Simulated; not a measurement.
# MgIn2S4: the band gap up the ladder of functionals

An exercise on one series of results from a longer session: the logs are not shown, and one member is left open.

Program: an electronic-structure code. PAW datasets, plane waves. Calculated at 0 K for a non-magnetic cell.

## The cell

The cell was relaxed beforehand with r2SCAN.

It is cubic, Fd-3m (No. 227); a = 10.802 Å in the conventional setting, 22.51 Å³ an atom. Near Mg stand 4 S at 2.47 Å; near In stand 6 S at 2.63 Å; near S stand 1 Mg at 2.47 Å and 3 In at 2.63 Å.

The structure in full:

```
CELL_PARAMETERS angstrom
0.00000 5.40089 5.40089
5.40089 0.00000 5.40089
5.40089 5.40089 0.00000
ATOMIC_POSITIONS crystal
Mg 0.00000 0.00000 0.00000
Mg 0.25000 0.25000 0.25000
In 0.62500 0.62500 0.62500
In 0.62500 0.62500 0.12500
In 0.62500 0.12500 0.62500
In 0.12500 0.62500 0.62500
S 0.85384 0.38205 0.38205
S 0.86795 0.86795 0.86795
S 0.39616 0.86795 0.86795
S 0.38205 0.38205 0.85384
S 0.38205 0.38205 0.38205
S 0.86795 0.39616 0.86795
S 0.86795 0.86795 0.39616
S 0.38205 0.85384 0.38205
```

Set-up of the first run:

File input.yaml:

```yaml
crystal:
  lattice:
    - [0.0, 5.4008899638, 5.4008899638]
    - [5.4008899638, 0.0, 5.4008899638]
    - [5.4008899638, 5.4008899638, 0.0]
  atoms:
    - { symbol: Mg, position: [0.0, 0.0, 0.0] }
    - { symbol: Mg, position: [0.25, 0.25, 0.25] }
    - { symbol: In, position: [0.625, 0.625, 0.625] }
    - { symbol: In, position: [0.625, 0.625, 0.125] }
    - { symbol: In, position: [0.625, 0.125, 0.625] }
    - { symbol: In, position: [0.125, 0.625, 0.625] }
    - { symbol: S, position: [0.8538357859, 0.382054738, 0.382054738] }
    - { symbol: S, position: [0.867945262, 0.867945262, 0.867945262] }
    - { symbol: S, position: [0.3961642141, 0.867945262, 0.867945262] }
    - { symbol: S, position: [0.382054738, 0.382054738, 0.8538357859] }
    - { symbol: S, position: [0.382054738, 0.382054738, 0.382054738] }
    - { symbol: S, position: [0.867945262, 0.3961642141, 0.867945262] }
    - { symbol: S, position: [0.867945262, 0.867945262, 0.3961642141] }
    - { symbol: S, position: [0.382054738, 0.8538357859, 0.382054738] }
kpoints:
  mp_grid: { grid: [4, 4, 4] }
  band_path:
    path:
      - [[0.0, 0.0, 0.0], [0.5, 1.928139003383e-34, 0.5], [0.625, 0.25, 0.625]]
      - [[0.375, 0.375, 0.75], [0.0, 0.0, 0.0], [0.5, 0.5, 0.5], [0.5, 0.25, 0.75], [0.5, 1.928139003383e-34, 0.5]]
    npoints: 10
hamiltonian:
  xc: pbe
scf:
  occupations: { method: fermi_dirac, width: 0.02 }
  n_extra_bands: 7
output:
  forces: true
  stress: true
  eigenvalues: true
  write_density: true
  write_potential: true
  elf: true
  volumetric_format: npy
```

Among the steps run: PBE bands along the symmetry lines; Single point with r2SCAN; Single point with HSE06; Single point with PBE+SOC; PBE0 at the same geometry.

One table of the session follows, with a row left open; its other results are not shown here.

```
  level  gap (eV)
    PBE      1.83
 r2SCAN      2.21
  HSE06         ?
PBE+SOC      1.82
   PBE0      3.46
```

Estimate the missing values for HSE06.

The run gave: gap (eV): 2.75. In the column «gap (eV)» it lies between r2SCAN (2.21) and PBE0 (3.46).

Meshes: PBE 4×4×4, r2SCAN 4×4×4, HSE06 2×2×2, PBE+SOC 4×4×4, PBE0 2×2×2

The gap runs from 1.82 eV (PBE+SOC) to 3.46 eV (PBE0). PBE reaches 67 % of the HSE06 value, and r2SCAN 80 %. PBE0 lies 0.71 eV above HSE06, which differs from it by screening the long-range exchange. The calculation is for fixed nuclei; the measurement holds lattice motion too.

Caveats from the session: Warnings in the runs' records: stress scf threshold loose, stress exchange threshold loose.

Time and hardware: 5 timed runs behind this (inputs of 14 atoms) took 13 to 55 s of wall time each (median 21 s), on one NVIDIA H100 GPU, with 2 threads of AMD EPYC 7R13 (Zen 3). Of these: r2SCAN single point, 15 s; PBE band structure, 21 s; HSE06 single point, 45 s; PBE0 single point, 55 s. The times give a sense of scale, and aren't a controlled comparison. The hosts were shared with other jobs. The program was a development build.
